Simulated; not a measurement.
**¹⁷O NMR of the central transition in HPbBrO**

Cell: an entry of the Crystallography Open Database (COD), ions relaxed with PBE at fixed cell.

Space group Pnma (No. 62); a = 7.3905, b = 4.0880, c = 10.0209 Å.

| site | Wyckoff | site symmetry | x | y | z |
| --- | --- | --- | --- | --- | --- |
| H | 4c | .m. | 0.2940 | 0.2500 | 0.3845 |
| Pb | 4c | .m. | 0.1973 | 0.2500 | 0.0861 |
| Br | 4c | .m. | 0.0541 | 0.7500 | 0.3212 |
| O | 4c | .m. | 0.3763 | 0.2500 | 0.4606 |

One atom of each set is listed.

Level of theory: DFT, PBE, plane waves and PAW, scalar-relativistic, 420 eV cutoff, Γ-centred 3×6×3 k-points, Fermi–Dirac smearing 0.02 eV.

¹⁷O has I = 5/2 and Q = -25.58 mb (Pyykkö 2018); at 21.1 T its Larmor frequency is ν₀ = 121.8 MHz. Only the quadrupole interaction is simulated: positions count from each site's isotropic chemical shift, and J coupling is left out, as are shift anisotropy and dipolar coupling, which fast spinning averages.

(1) Simulate the second-order pattern (fast magic-angle spinning, Gaussian broadening 0.2 kHz) of site O (1 H at 0.98 Å; also 3 Pb at 2.42–2.46 Å).

Answers

(1) The calculation gives C_Q = -6.22 MHz and η = 0.05, so ν_Q = 0.933 MHz and the centre of gravity lies at -15.6 ppm (-1.91 kHz).

offset (kHz), height and a bar:
```
   -4.973          0 
   -4.854          1 
   -4.735          3 #
   -4.617          5 ##
   -4.498          6 ##
   -4.380          6 ##
   -4.261          6 ##
   -4.143          6 ##
   -4.024          6 ##
   -3.905          6 ##
   -3.787          6 ##
   -3.668          7 ##
   -3.550          7 ##
   -3.431          7 ##
   -3.312          7 ##
   -3.194         11 ###
   -3.075         35 ##########
   -2.957         77 #######################
   -2.838         79 ########################
   -2.719         61 ##################
   -2.601         51 ###############
   -2.482         46 ##############
   -2.364         43 #############
   -2.245         42 #############
   -2.127         41 ############
   -2.008         40 ############
   -1.889         40 ############
   -1.771         41 ############
   -1.652         42 ############
   -1.534         43 #############
   -1.415         45 ##############
   -1.296         48 ##############
   -1.178         52 ################
   -1.059         60 ##################
   -0.941         74 ######################
   -0.822        100 ##############################
   -0.703         97 #############################
   -0.585         40 ############
   -0.466          5 ##
   -0.348          0
```

At O V_zz points along its bond to H (within 1°).

The relaxation (5 steps) took 50 s of wall time (50 s of CPU time) and 0.76 GiB at its peak, on 1 thread of Intel Xeon Platinum 8559C (Emerald Rapids) (x86_64; 4 cores open to the job, memory cap 3.0 GiB, no GPU), a shared host with a load of 0.5 a core.
